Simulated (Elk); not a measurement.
NdSe: Fourier components of the all-electron density

```yaml
crystal:
  lattice:
    - [0.00000, 2.93950, 2.93950]
    - [2.93950, 0.00000, 2.93950]
    - [2.93950, 2.93950, 0.00000]
  atoms:
    - { symbol: Nd, position: [0.00000, 0.00000, 0.00000] }
    - { symbol: Se, position: [0.50000, 0.50000, 0.50000] }
```

Atom numbers follow the list: Nd1, Se2.

The cell comes from COD entry 1537356, which wasn't checked; take it as a given geometry.

Where the f shell is localised, expect the real compound to differ from this run without U.

Runs of this kind can end on a higher state of the open shell or of the magnetic order, so this needn't be the ground state of the method.

No spin–orbit coupling, which matters for the heavy atoms here.

All numbers below come from DFT, PBE, all-electron APW+lo, Dirac cores, scalar-relativistic bands (Elk 11.2.3 with local patches).

The runs use a Γ-centred 9×9×9 k mesh, Fermi–Dirac smearing of 0.0544 eV, R·Kmax = 8 on the mean sphere radius, lmax = 10, spin-polarised from start moments Nd1 up, ending with a cell moment of 3.66 μB; no run of a second program bears this one out, and levels, gaps and moments can depend on Elk's basis and start.

|F| is in electrons for the cell listed above (2 atoms), for atoms at rest (no thermal factor, no anomalous dispersion); h k l refer to that cell's reciprocal vectors, one member of each set of equal d and |F|.

| h k l | count | d (Å) | sin θ/λ (1/Å) | F modulus (e) |
| --- | --- | --- | --- | --- |
| 0 1 0 | 8 | 3.3942 | 0.147 | ? |
| 0 1 1 | 6 | 2.9395 | 0.170 | 78.86 |
| 2 1 1 | 12 | 2.0785 | 0.241 | 71.00 |
| 0 1 2 | 24 | 1.7726 | 0.282 | ? |
| 2 0 0 | 8 | 1.6971 | 0.295 | 65.71 |
| 0 2 2 | 6 | 1.4698 | 0.340 | 61.74 |
| 1 -2 0 | 24 | 1.3487 | 0.371 | ? |
| 1 2 3 | 24 | 1.3146 | 0.380 | 58.48 |
| 2 3 3 | 24 | 1.2000 | 0.417 | 55.80 |
| 3 1 3 | 24 | 1.1314 | 0.442 | 15.70 |
| 0 3 0 | 8 | 1.1314 | 0.442 | 15.79 |
| 2 2 4 | 12 | 1.0393 | 0.481 | 51.32 |

Question: Fill in the row 1 -2 0.

Answer: |F| = 17.08 e.

Question: Fill in the row 0 1 2.

Answer: |F| = 19.34 e.

Question: Fill in the row 0 1 0.

Answer: |F| = 22.59 e.

Question: What is F(000)?

Answer: The number of electrons in the cell, 94.

Time and hardware: the Elk run behind this (2 atoms in its input) took 4.5 min (wall time) on one thread (processor not recorded).
